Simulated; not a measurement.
BaAlGeH: input, output and frames of a trajectory

Computed with an electronic-structure code, DFT PBEsol, scalar-relativistic, plane waves, PAW. Cutoff 420 eV, shifted (0.5, 0.5, 0.5 steps) 2×2×2 k-points, Fermi–Dirac smearing of 0.22 eV. The mesh is coarse. No spin polarisation.

16 atoms, starting at 1.10 times the perfect crystal's volume (space group P3m1, the cell as given, not relaxed at this level); Langevin thermostat at 2600 K (friction 0.005 fs⁻¹), fixed cell; 19 steps of 0.5 fs. The run is short and not equilibrated.

The calculation finished and met its thresholds.

Command:
```bash
dft run input.yaml --threads 4 --pin off --max-ram 5120MiB --backend cpu --events-out ev --progress --plain --runs-dir out
```

Input:
```yaml
crystal:
  lattice:
    - [4.4850911254, 0.0, -5.384435019]
    - [4.4850911254, 0.0, 5.384435019]
    - [1.0e-10, -7.7684057057, 0.0]
  atoms:
    - { symbol: Ba, position: [0.5, 0.5, 0.0] }
    - { symbol: Ba, position: [0.25, 0.25, 0.5] }
    - { symbol: Ba, position: [0.0, 0.0, 0.0] }
    - { symbol: Ba, position: [0.75, 0.75, 0.5] }
    - { symbol: Al, position: [0.23025, 0.76975, 0.3333333333] }
    - { symbol: Al, position: [0.98025, 0.51975, 0.8333333333] }
    - { symbol: Al, position: [0.73025, 0.26975, 0.3333333333] }
    - { symbol: Al, position: [0.48025, 0.01975, 0.8333333333] }
    - { symbol: Ge, position: [0.02245, 0.47755, 0.1666666667] }
    - { symbol: Ge, position: [0.77245, 0.22755, 0.6666666667] }
    - { symbol: Ge, position: [0.52245, 0.97755, 0.1666666667] }
    - { symbol: Ge, position: [0.27245, 0.72755, 0.6666666667] }
    - { symbol: H, position: [0.06485, 0.93515, 0.3333333333] }
    - { symbol: H, position: [0.81485, 0.68515, 0.8333333333] }
    - { symbol: H, position: [0.56485, 0.43515, 0.3333333333] }
    - { symbol: H, position: [0.31485, 0.18515, 0.8333333333] }
basis:
  ecutwfc: 420
kpoints:
  mp_grid: { grid: [2, 2, 2], shift: [0.5, 0.5, 0.5] }
hamiltonian:
  xc: pbesol
scf:
  occupations: { method: fermi_dirac, width: 0.2241 }
  lower_state_search: "off"
  convergence: { dr2_threshold: 1.0e-07 }
output:
  forces: true
  stress: true
md:
  timestep: 0.5
  n_steps: 19
  ensemble: nvt_langevin
  temperature: 2600.0
  initial_velocities: maxwell_boltzmann
  seed: 27462
  friction: 0.005
```

Output (its end):
```
...
SCF converged after 6 iterations
Free energy (F): -42632.087362 eV
Harris-Foulkes:  -42632.087362 eV  (|F-HF|=7.93e-10)
Internal energy: -42631.720964 eV  (E = F + TS)
E sigma→0 (E₀):  -42631.904163 eV
Entropy (-TS):   -0.366398 eV (-22.900 meV/atom)
Fermi energy:    7.114507 eV
--- Per-component energies (eV) ---
  E_band       = -855.904196
  E_kinetic    = 1254.359830
  E_local      = -12347.659078  (includes V_loc(G=0)·N_el)
  E_nonlocal   = 1956.553656
  E_hartree    = 5326.530961
  E_xc         = -1154.726393
  E_vxc        = -957.022894  (∫ρ·V_xc dr)
  E_paw        = -30297.109490  (= ΣΔE_a)
  E_vpaw       = -1415.193402  (= ΣTr[D̂ρ^β])
  E_aug_tail   = -0.003444  (compensation charges beyond the density's cutoff)
  E_ewald      = -7374.021041
  E_core_change = 4.354034  (= ΣΔE_core)
  E_smearing   = -0.366398  (= −TS)
  E_closure    = 0.000000  (closes the sum)
  Σ components = -42632.087362   (vs F -42632.087362, Δ=0.00e0)
--- Forces (eV/Å), atoms counted from 1 ---
  atom   1  Ba    -1.08361097    -0.81629710     0.52598254
  atom   2  Ba    -0.02048377    -0.25488490     0.15861498
  atom   3  Ba    -0.02380104     0.20368349    -0.04482423
  atom   4  Ba     0.01747536    -0.02098734     0.37406008
  atom   5  Al    -0.36483806     0.22527140    -1.17372943
  atom   6  Al    -0.16664460    -0.71974777     0.58266889
  atom   7  Al     0.20043714     0.65859484    -0.27858145
  atom   8  Al    -0.21129010     0.11321968     0.07753612
  atom   9  Ge     0.23508797    -0.65541034     0.39196254
  atom  10  Ge    -0.37457736     0.08299657    -0.03111823
  atom  11  Ge     0.00670558    -0.20244161    -0.68847993
  atom  12  Ge     0.25743099    -0.07444199     0.07084174
  atom  13  H     -0.62635090     0.01744550     0.71189575
  atom  14  H      1.93667521     1.22751534    -0.92547905
  atom  15  H      0.71176515    -0.28706759    -0.16231798
  atom  16  H     -0.49396668     0.50254565     0.41098286
  max |Σ_I F_I| component: 1.52e-5 eV/Å
--- Stress (GPa, compression-positive) ---
       -3.268144       0.367164       0.054772
        0.367164      -4.793887       0.002735
        0.054772       0.002735      -3.470037
  P = ⅓ Tr σ = -3.8440 GPa (-38.440 kbar)
--- MD trajectory: 19 steps, t = 0.0 → 9.5 fs ---
  final state: T = 1686.2 K   F+E_penalty+E_count = -42632.08736247 eV   E_kin = 3.487271 eV
```

Frames along the run (Å, eV/Å; dE is the potential energy from the first frame):

```xyz
16
Lattice="4.485 0.000 -5.384 4.485 0.000 5.384 0.000 -7.768 0.000" Properties=species:S:1:pos:R:3:forces:R:3 pbc="T T T" time_fs=0.00 dE_eV=0.0000 T_K=2438
Ba    4.485    0.000    0.000    0.000    0.066    0.078
Ba    2.243   -3.884    0.000    0.000    0.066    0.078
Ba    0.000    0.000    0.000    0.000    0.066    0.078
Ba    6.728   -3.884    0.000    0.000    0.066    0.078
Al    4.485   -2.589    2.905    0.000    0.039    0.104
Al    6.728   -6.474   -2.480    0.000    0.039    0.104
Al    4.485   -2.589   -2.480    0.000    0.039    0.104
Al    2.243   -6.474   -2.480    0.000    0.039    0.104
Ge    2.243   -1.295    2.450    0.000   -0.080   -0.079
Ge    4.485   -5.179   -2.934    0.000   -0.080   -0.079
Ge    6.728   -1.295    2.450    0.000   -0.080   -0.079
Ge    4.485   -5.179    2.450    0.000   -0.080   -0.079
H     4.485   -2.589    4.686    0.000   -0.026   -0.103
H     6.728   -6.474   -0.698    0.000   -0.026   -0.103
H     4.485   -2.589   -0.698    0.000   -0.026   -0.103
H     2.243   -6.474   -0.698    0.000   -0.026   -0.103
16
Lattice="4.485 0.000 -5.384 4.485 0.000 5.384 0.000 -7.768 0.000" Properties=species:S:1:pos:R:3:forces:R:3 pbc="T T T" time_fs=0.50 dE_eV=0.0092 T_K=2437
Ba    4.486    0.002   -0.001   -0.025    0.035    0.087
Ba    2.243   -3.886    0.000   -0.001    0.046    0.073
Ba    0.001   -0.002    0.002   -0.005    0.071    0.069
Ba    6.726   -3.883   -0.001   -0.007    0.062    0.093
Al    4.487   -2.590    2.911   -0.005    0.058   -0.103
Al    6.727   -6.468   -2.479   -0.005   -0.004    0.178
Al    4.480   -2.594   -2.474    0.005    0.082    0.116
Al    2.247   -6.477   -2.487   -0.009    0.039    0.072
Ge    2.239   -1.290    2.446    0.001   -0.122   -0.054
Ge    4.488   -5.179   -2.937   -0.017   -0.067   -0.081
Ge    6.728   -1.296    2.453    0.002   -0.093   -0.123
Ge    4.485   -5.179    2.453   -0.004   -0.095   -0.067
H     4.517   -2.594    4.650   -0.066   -0.018    0.108
H     6.687   -6.506   -0.679    0.091    0.051   -0.191
H     4.446   -2.575   -0.686    0.080   -0.061   -0.143
H     2.260   -6.493   -0.719   -0.034    0.016   -0.034
16
Lattice="4.485 0.000 -5.384 4.485 0.000 5.384 0.000 -7.768 0.000" Properties=species:S:1:pos:R:3:forces:R:3 pbc="T T T" time_fs=1.50 dE_eV=0.1044 T_K=2388
Ba    4.487    0.005   -0.004   -0.103   -0.050    0.115
Ba    2.244   -3.891    0.001   -0.011    0.007    0.067
Ba    0.003   -0.005    0.007   -0.015    0.079    0.052
Ba    6.722   -3.880   -0.003   -0.022    0.047    0.129
Al    4.490   -2.592    2.923   -0.042    0.095   -0.605
Al    6.727   -6.457   -2.478   -0.030   -0.100    0.314
Al    4.470   -2.604   -2.464    0.010    0.164    0.125
Al    2.255   -6.485   -2.502   -0.029    0.039   -0.028
Ge    2.231   -1.281    2.438    0.012   -0.200   -0.001
Ge    4.495   -5.178   -2.942   -0.046   -0.044   -0.086
Ge    6.729   -1.300    2.457    0.011   -0.117   -0.211
Ge    4.485   -5.179    2.458   -0.003   -0.118   -0.048
H     4.578   -2.600    4.587   -0.164   -0.004    0.608
H     6.611   -6.571   -0.642    0.305    0.224   -0.361
H     4.372   -2.551   -0.665    0.232   -0.115   -0.210
H     2.298   -6.533   -0.767   -0.105    0.093    0.140
16
Lattice="4.485 0.000 -5.384 4.485 0.000 5.384 0.000 -7.768 0.000" Properties=species:S:1:pos:R:3:forces:R:3 pbc="T T T" time_fs=2.00 dE_eV=0.1879 T_K=2368
Ba    4.487    0.006   -0.005   -0.159   -0.102    0.134
Ba    2.245   -3.894    0.001   -0.018   -0.012    0.066
Ba    0.003   -0.007    0.009   -0.019    0.085    0.044
Ba    6.720   -3.879   -0.003   -0.029    0.038    0.149
Al    4.493   -2.593    2.929   -0.076    0.114   -0.885
Al    6.727   -6.452   -2.478   -0.046   -0.148    0.367
Al    4.466   -2.609   -2.459    0.012    0.206    0.130
Al    2.260   -6.488   -2.509   -0.043    0.043   -0.092
Ge    2.227   -1.277    2.433    0.021   -0.239    0.027
Ge    4.498   -5.178   -2.945   -0.060   -0.034   -0.088
Ge    6.728   -1.302    2.459    0.019   -0.128   -0.253
Ge    4.485   -5.179    2.461    0.002   -0.127   -0.039
H     4.610   -2.600    4.559   -0.197    0.001    0.879
H     6.574   -6.601   -0.625    0.430    0.314   -0.437
H     4.337   -2.540   -0.656    0.303   -0.135   -0.245
H     2.317   -6.551   -0.791   -0.140    0.124    0.240
16
Lattice="4.485 0.000 -5.384 4.485 0.000 5.384 0.000 -7.768 0.000" Properties=species:S:1:pos:R:3:forces:R:3 pbc="T T T" time_fs=3.00 dE_eV=0.4164 T_K=2248
Ba    4.488    0.009   -0.008   -0.310   -0.226    0.184
Ba    2.247   -3.899    0.001   -0.036   -0.053    0.069
Ba    0.005   -0.012    0.014   -0.031    0.096    0.029
Ba    6.717   -3.876   -0.005   -0.044    0.021    0.192
Al    4.498   -2.594    2.943   -0.175    0.146   -1.478
Al    6.727   -6.441   -2.477   -0.080   -0.248    0.451
Al    4.456   -2.620   -2.450    0.015    0.289    0.134
Al    2.269   -6.495   -2.523   -0.076    0.050   -0.220
Ge    2.219   -1.268    2.424    0.043   -0.311    0.089
Ge    4.505   -5.179   -2.951   -0.089   -0.013   -0.087
Ge    6.728   -1.306    2.463    0.031   -0.149   -0.338
Ge    4.484   -5.179    2.467    0.019   -0.139   -0.022
H     4.673   -2.598    4.513   -0.222    0.014    1.445
H     6.505   -6.659   -0.595    0.711    0.505   -0.575
H     4.270   -2.519   -0.640    0.439   -0.167   -0.308
H     2.349   -6.590   -0.837   -0.195    0.185    0.435
16
Lattice="4.485 0.000 -5.384 4.485 0.000 5.384 0.000 -7.768 0.000" Properties=species:S:1:pos:R:3:forces:R:3 pbc="T T T" time_fs=3.50 dE_eV=0.5546 T_K=2168
Ba    4.489    0.010   -0.009   -0.398   -0.293    0.214
Ba    2.248   -3.901    0.002   -0.047   -0.071    0.072
Ba    0.006   -0.014    0.016   -0.036    0.100    0.022
Ba    6.715   -3.875   -0.006   -0.051    0.013    0.212
Al    4.501   -2.596    2.950   -0.244    0.160   -1.807
Al    6.728   -6.436   -2.477   -0.096   -0.297    0.479
Al    4.451   -2.625   -2.446    0.018    0.329    0.133
Al    2.273   -6.497   -2.530   -0.093    0.054   -0.268
Ge    2.215   -1.264    2.419    0.055   -0.344    0.119
Ge    4.509   -5.179   -2.954   -0.107   -0.001   -0.084
Ge    6.728   -1.307    2.464    0.035   -0.159   -0.378
Ge    4.483   -5.178    2.469    0.033   -0.144   -0.015
H     4.701   -2.597    4.491   -0.208    0.023    1.758
H     6.473   -6.685   -0.584    0.859    0.599   -0.632
H     4.239   -2.508   -0.634    0.497   -0.184   -0.335
H     2.363   -6.611   -0.856   -0.219    0.214    0.511
16
Lattice="4.485 0.000 -5.384 4.485 0.000 5.384 0.000 -7.768 0.000" Properties=species:S:1:pos:R:3:forces:R:3 pbc="T T T" time_fs=4.50 dE_eV=0.8619 T_K=2116
Ba    4.489    0.013   -0.011   -0.603   -0.434    0.283
Ba    2.250   -3.907    0.003   -0.067   -0.104    0.080
Ba    0.007   -0.018    0.021   -0.043    0.106    0.008
Ba    6.712   -3.872   -0.007   -0.058   -0.002    0.252
Al    4.507   -2.596    2.964   -0.409    0.177   -2.441
Al    6.729   -6.425   -2.477   -0.124   -0.395    0.520
Al    4.442   -2.635   -2.438    0.028    0.407    0.116
Al    2.283   -6.503   -2.544   -0.129    0.070   -0.343
Ge    2.208   -1.256    2.409    0.080   -0.400    0.177
Ge    4.516   -5.181   -2.960   -0.147    0.021   -0.076
Ge    6.728   -1.310    2.467    0.044   -0.176   -0.454
Ge    4.482   -5.177    2.475    0.064   -0.149   -0.004
H     4.755   -2.595    4.455   -0.143    0.043    2.357
H     6.414   -6.735   -0.566    1.174    0.790   -0.738
H     4.183   -2.482   -0.628    0.597   -0.221   -0.373
H     2.389   -6.651   -0.890   -0.264    0.266    0.637
16
Lattice="4.485 0.000 -5.384 4.485 0.000 5.384 0.000 -7.768 0.000" Properties=species:S:1:pos:R:3:forces:R:3 pbc="T T T" time_fs=5.00 dE_eV=1.0120 T_K=1974
Ba    4.489    0.014   -0.012   -0.714   -0.507    0.320
Ba    2.252   -3.910    0.003   -0.076   -0.119    0.084
Ba    0.008   -0.020    0.024   -0.045    0.109    0.001
Ba    6.709   -3.871   -0.008   -0.059   -0.008    0.272
Al    4.510   -2.597    2.971   -0.489    0.178   -2.666
Al    6.730   -6.420   -2.476   -0.137   -0.444    0.533
Al    4.437   -2.640   -2.434    0.035    0.445    0.098
Al    2.287   -6.505   -2.552   -0.147    0.080   -0.377
Ge    2.205   -1.252    2.404    0.092   -0.425    0.205
Ge    4.520   -5.181   -2.964   -0.167    0.030   -0.070
Ge    6.729   -1.312    2.468    0.047   -0.183   -0.492
Ge    4.481   -5.177    2.478    0.082   -0.147    0.002
H     4.782   -2.591    4.445   -0.110    0.054    2.558
H     6.388   -6.759   -0.560    1.332    0.884   -0.786
H     4.159   -2.471   -0.628    0.638   -0.234   -0.378
H     2.399   -6.673   -0.908   -0.283    0.289    0.697
16
Lattice="4.485 0.000 -5.384 4.485 0.000 5.384 0.000 -7.768 0.000" Properties=species:S:1:pos:R:3:forces:R:3 pbc="T T T" time_fs=6.00 dE_eV=1.2577 T_K=1863
Ba    4.490    0.017   -0.013   -0.917   -0.646    0.392
Ba    2.254   -3.915    0.005   -0.089   -0.153    0.098
Ba    0.008   -0.024    0.028   -0.044    0.118   -0.010
Ba    6.705   -3.869   -0.009   -0.054   -0.015    0.307
Al    4.516   -2.596    2.985   -0.606    0.166   -2.816
Al    6.732   -6.410   -2.474   -0.158   -0.529    0.545
Al    4.428   -2.649   -2.425    0.058    0.508    0.041
Al    2.296   -6.511   -2.567   -0.176    0.102   -0.420
Ge    2.199   -1.244    2.394    0.120   -0.475    0.258
Ge    4.528   -5.182   -2.969   -0.205    0.042   -0.061
Ge    6.730   -1.316    2.469    0.046   -0.194   -0.560
Ge    4.480   -5.175    2.484    0.117   -0.139    0.020
H     4.836   -2.571    4.441   -0.084    0.080    2.649
H     6.348   -6.800   -0.553    1.615    1.047   -0.865
H     4.117   -2.456   -0.633    0.703   -0.242   -0.366
H     2.423   -6.715   -0.939   -0.326    0.331    0.787
16
Lattice="4.485 0.000 -5.384 4.485 0.000 5.384 0.000 -7.768 0.000" Properties=species:S:1:pos:R:3:forces:R:3 pbc="T T T" time_fs=6.50 dE_eV=1.3449 T_K=1770
Ba    4.490    0.018   -0.014   -1.004   -0.711    0.428
Ba    2.255   -3.917    0.006   -0.094   -0.170    0.106
Ba    0.009   -0.026    0.031   -0.043    0.125   -0.016
Ba    6.702   -3.868   -0.010   -0.048   -0.017    0.322
Al    4.519   -2.596    2.991   -0.630    0.158   -2.744
Al    6.733   -6.405   -2.473   -0.167   -0.566    0.549
Al    4.424   -2.654   -2.420    0.071    0.534    0.007
Al    2.301   -6.513   -2.574   -0.186    0.107   -0.390
Ge    2.196   -1.240    2.389    0.134   -0.499    0.283
Ge    4.532   -5.182   -2.972   -0.225    0.047   -0.056
Ge    6.731   -1.318    2.469    0.044   -0.194   -0.589
Ge    4.480   -5.174    2.487    0.137   -0.133    0.029
H     4.861   -2.558    4.448   -0.104    0.091    2.545
H     6.330   -6.815   -0.553    1.738    1.114   -0.897
H     4.100   -2.451   -0.637    0.729   -0.240   -0.354
H     2.435   -6.733   -0.949   -0.354    0.355    0.775
16
Lattice="4.485 0.000 -5.384 4.485 0.000 5.384 0.000 -7.768 0.000" Properties=species:S:1:pos:R:3:forces:R:3 pbc="T T T" time_fs=7.50 dE_eV=1.4470 T_K=1744
Ba    4.491    0.021   -0.015   -1.140   -0.812    0.492
Ba    2.258   -3.923    0.007   -0.087   -0.199    0.124
Ba    0.010   -0.030    0.035   -0.038    0.144   -0.025
Ba    6.697   -3.866   -0.011   -0.032   -0.019    0.347
Al    4.526   -2.596    3.003   -0.592    0.157   -2.309
Al    6.735   -6.397   -2.472   -0.184   -0.633    0.559
Al    4.415   -2.662   -2.411    0.106    0.581   -0.069
Al    2.309   -6.518   -2.589   -0.199    0.115   -0.293
Ge    2.191   -1.232    2.380    0.166   -0.546    0.328
Ge    4.540   -5.183   -2.978   -0.271    0.061   -0.047
Ge    6.732   -1.322    2.471    0.036   -0.195   -0.637
Ge    4.479   -5.172    2.493    0.179   -0.117    0.050
H     4.908   -2.527    4.481   -0.230    0.091    2.030
H     6.301   -6.836   -0.561    1.940    1.219   -0.947
H     4.076   -2.439   -0.646    0.752   -0.249   -0.315
H     2.453   -6.767   -0.962   -0.405    0.402    0.713
16
Lattice="4.485 0.000 -5.384 4.485 0.000 5.384 0.000 -7.768 0.000" Properties=species:S:1:pos:R:3:forces:R:3 pbc="T T T" time_fs=8.00 dE_eV=1.4695 T_K=1691
Ba    4.491    0.021   -0.015   -1.167   -0.838    0.514
Ba    2.259   -3.925    0.008   -0.076   -0.212    0.132
Ba    0.010   -0.032    0.038   -0.035    0.157   -0.029
Ba    6.694   -3.865   -0.012   -0.022   -0.020    0.356
Al    4.529   -2.595    3.010   -0.547    0.164   -2.036
Al    6.736   -6.393   -2.472   -0.188   -0.661    0.566
Al    4.411   -2.666   -2.407    0.126    0.605   -0.107
Al    2.313   -6.520   -2.596   -0.203    0.114   -0.213
Ge    2.188   -1.228    2.375    0.182   -0.570    0.348
Ge    4.544   -5.183   -2.981   -0.297    0.069   -0.042
Ge    6.733   -1.324    2.471    0.030   -0.195   -0.656
Ge    4.479   -5.171    2.495    0.200   -0.105    0.058
H     4.931   -2.510    4.504   -0.318    0.080    1.712
H     6.293   -6.841   -0.570    1.993    1.246   -0.959
H     4.069   -2.431   -0.651    0.751   -0.264   -0.292
H     2.460   -6.782   -0.965   -0.430    0.429    0.649
16
Lattice="4.485 0.000 -5.384 4.485 0.000 5.384 0.000 -7.768 0.000" Properties=species:S:1:pos:R:3:forces:R:3 pbc="T T T" time_fs=9.00 dE_eV=1.4653 T_K=1648
Ba    4.492    0.023   -0.017   -1.131   -0.838    0.531
Ba    2.262   -3.930    0.009   -0.041   -0.239    0.149
Ba    0.010   -0.035    0.042   -0.027    0.188   -0.039
Ba    6.689   -3.862   -0.013    0.002   -0.021    0.369
Al    4.534   -2.594    3.020   -0.428    0.201   -1.456
Al    6.736   -6.386   -2.473   -0.178   -0.704    0.581
Al    4.402   -2.675   -2.399    0.174    0.644   -0.211
Al    2.321   -6.525   -2.612   -0.208    0.111   -0.016
Ge    2.183   -1.219    2.367    0.217   -0.624    0.380
Ge    4.551   -5.184   -2.986   -0.348    0.080   -0.036
Ge    6.734   -1.328    2.473    0.015   -0.199   -0.681
Ge    4.479   -5.169    2.501    0.239   -0.084    0.069
H     4.973   -2.481    4.560   -0.520    0.041    1.040
H     6.293   -6.849   -0.591    1.987    1.248   -0.948
H     4.064   -2.421   -0.665    0.728   -0.285   -0.216
H     2.472   -6.804   -0.964   -0.481    0.482    0.485
16
Lattice="4.485 0.000 -5.384 4.485 0.000 5.384 0.000 -7.768 0.000" Properties=species:S:1:pos:R:3:forces:R:3 pbc="T T T" time_fs=9.50 dE_eV=1.4490 T_K=1686
Ba    4.492    0.024   -0.017   -1.084   -0.816    0.526
Ba    2.263   -3.932    0.010   -0.020   -0.255    0.159
Ba    0.011   -0.036    0.045   -0.024    0.204   -0.045
Ba    6.686   -3.861   -0.014    0.017   -0.021    0.374
Al    4.537   -2.593    3.025   -0.365    0.225   -1.174
Al    6.736   -6.384   -2.474   -0.167   -0.720    0.583
Al    4.398   -2.679   -2.395    0.200    0.659   -0.279
Al    2.324   -6.527   -2.620   -0.211    0.113    0.078
Ge    2.180   -1.214    2.362    0.235   -0.655    0.392
Ge    4.555   -5.184   -2.988   -0.375    0.083   -0.031
Ge    6.735   -1.330    2.474    0.007   -0.202   -0.688
Ge    4.479   -5.168    2.504    0.257   -0.074    0.071
H     4.992   -2.469    4.593   -0.626    0.017    0.712
H     6.301   -6.855   -0.605    1.937    1.228   -0.925
H     4.066   -2.420   -0.673    0.712   -0.287   -0.162
H     2.474   -6.811   -0.962   -0.494    0.503    0.411
```

Wall times with 16 atoms in the input: PBEsol single point, 5.4 s; PBEsol dynamics run, 1.8 min. They ran on 4 threads (processor not recorded). This isn't a like-for-like benchmark. The program was a development build.
